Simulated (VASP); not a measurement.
Pr:

```
Pr
1.0
    -2.09737    2.09737    2.09737
     2.09737   -2.09737    2.09737
     2.09737    2.09737   -2.09737
Pr
1
Direct
  0.00000 0.00000 0.00000
```

This isn't the form of Pr at room conditions, which is double hcp.

```yaml
Program: VASP 6.6.1
Task: single point
Functional: PBE
Potentials_or_basis: VASP PAW PBE potentials, release 64 (Pr)
Cutoff: 520 eV
k_mesh: 9 × 9 × 9
Occupations: fermi-dirac, width 0.05 eV
Spin: collinear spin, ferromagnetic start
Starting_moments: "[2.0] μB"
```

On this cell: pressure -1.5 GPa; net moment 2.80 μB per cell; site moments Pr +2.26 μB; band gap on the k mesh none (metal or under the smearing width).

The same run follows on a disturbed copy (cell strained at random at fixed volume):

```
Pr
1.0
    -2.11802    2.14158    2.13559
     2.09218   -2.09390    2.06208
     2.08893    2.06482   -2.08792
Pr
1
Direct
  0.00093 0.00550 0.00764
```

What changes?

The energy (extrapolated to zero smearing) moves by +1.5 meV/atom; pressure -1.5 GPa; net moment 2.80 μB per cell; site moments Pr +2.26 μB; band gap on the k mesh none (metal or under the smearing width).

Stress tensor (GPa, compression positive):
```
-1.57  0.21  0.18
 0.21 -1.50 -0.35
 0.18 -0.35 -1.52
```

Caveats: the magnetic or orbital state may not be the lowest; spin-orbit coupling is left out, which moves the levels of the heavy elements.

Time and hardware: of two timed runs behind this (PBE single point), the shorter needed 49 s of wall time and the longer 8.2 min, on one MPI rank of AMD EPYC 9R45 (Zen 5). Launch command: `mpirun -np 1 vasp_std > vasp.out`. The hosts were shared with other jobs, which can slow a run.
